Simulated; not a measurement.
## TiNb under changes of volume

One of the cells (17.673 Å³/atom); the others are scaled copies at fixed shape and fractional positions:

```
Nb Ti
1.0
     1.64100   -2.31805    0.00000
     1.64100    2.31805    0.00000
     0.00000    0.00000    4.64595
Nb Ti
1 1
Direct
  0.00000 0.00000 0.00000
  0.50000 0.50000 0.50000
```

The cell comes from a database or a generator and needn't be the stable form of this composition.

```yaml
Program: an electronic-structure code
Functional: HSE06
Potentials_or_basis: built-in PAW
Cutoff: "420 eV (not typed: the program's choice for these potentials)"
k_mesh: 6 × 6 × 4
Occupations: fermi-dirac, width 0.05 eV
Spin: no spin polarisation
```

```csv
volume (Å³/atom),energy over the lowest point (meV/atom),pressure (GPa)
16.612,19.71,7.6
16.966,6.19,4.2
17.319,0.00,1.0
17.673,?,?
18.026,8.38,-4.7
18.380,21.85,-7.2
18.733,40.65,-9.4
```

Question: What does the run at 17.673 Å³/atom give?

Answer: Energy over the lowest point 0.90 meV/atom; pressure -2.0 GPa.

Worked out: A Birch-Murnaghan fit of order 3 (a polynomial in V^(-2/3)) to the other rows has its minimum at 17.45 Å³/atom with B0 = V·E''(V) = 152 GPa and B' = 2.9 at fixed shape and positions, which overstates the stiffness. It gives 1.01 meV/atom at 17.673 Å³/atom, against the run's 0.90, and -dE/dV = -1.9 GPa, against -2.0.

Energies are extrapolated to zero smearing.

Caveats: all runs use coarse meshes; the PAW data sets come from PBE, with cores solved anew for the run's functional, which leaves a small shift of forces and pressure; the thresholds are loose for stress.

Cost: 7 timed runs behind this (HSE06 single point; inputs of 2 atoms) took 18 to 59 s of wall time each (median 25 s), on one NVIDIA H100 GPU, with 2 threads of AMD EPYC 7R13 (Zen 3). The hosts were shared, and the program was a development build.
